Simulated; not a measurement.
Stability of a relaxed cell of EuSi2

Atoms and cell were relaxed at zero pressure (-3.0 % in volume from the start). The relaxed cell:

```
Eu Si
1.0
    -2.12523    2.12546    6.83507
     2.12524   -2.12558    6.83511
     2.12524    2.12558   -6.83510
Eu Si
2 4
Direct
  0.00126 0.00040 0.00124
  0.75133 0.25043 0.50127
  0.41661 0.41563 0.00135
  0.16651 0.66560 0.50125
  0.33598 0.83521 0.50115
  0.58610 0.58523 0.00127
```

Space group I4_1/amd (No. 141); conventional cell a = 4.251 Å, b = 4.251 Å, c = 13.670 Å, α = 90.00°, β = 90.00°, γ = 90.00°.

Method: PBE, PAW datasets, plane waves to 420 eV, 6×6×6 Γ-centred mesh, fermi-dirac occupations of width 0.013 eV. Spin: collinear; no U, no spin-orbit coupling. Moments: Eu1 up, Eu2 down.

Question: Where does it lie against the elements?

Answer: -0.554 eV an atom at 0 K against the elements' lowest computed crystals and the free molecules of gases, with no empirical correction.

Question: Does it lie on the convex hull?

Answer: Among the phases that we computed and relaxed alike, the lowest mixture with other formulas is 33 % Si + 67 % EuSi (shares of atoms). The cell lies 123 meV an atom below it, so this formula doesn't split. No lower structure of the same formula is in the table beyond the error of 20 meV, so it is stable at this level.

The start was: a database entry at a slightly scaled volume.

Caveats: differences under 20 meV an atom lie within the error of meshes and cutoff; the k mesh is coarse if the cell is a metal.

The run behind this (6 atoms in its input) needed 5.7 min of wall time on 2 threads of Intel Xeon 6975P-C (Granite Rapids). The command was `dft run input.yaml --threads 2 --pin off --max-ram 4096MiB --backend cpu --events-out ev --progress --plain --runs-dir out`. The host was shared with other jobs. The program was a development build.
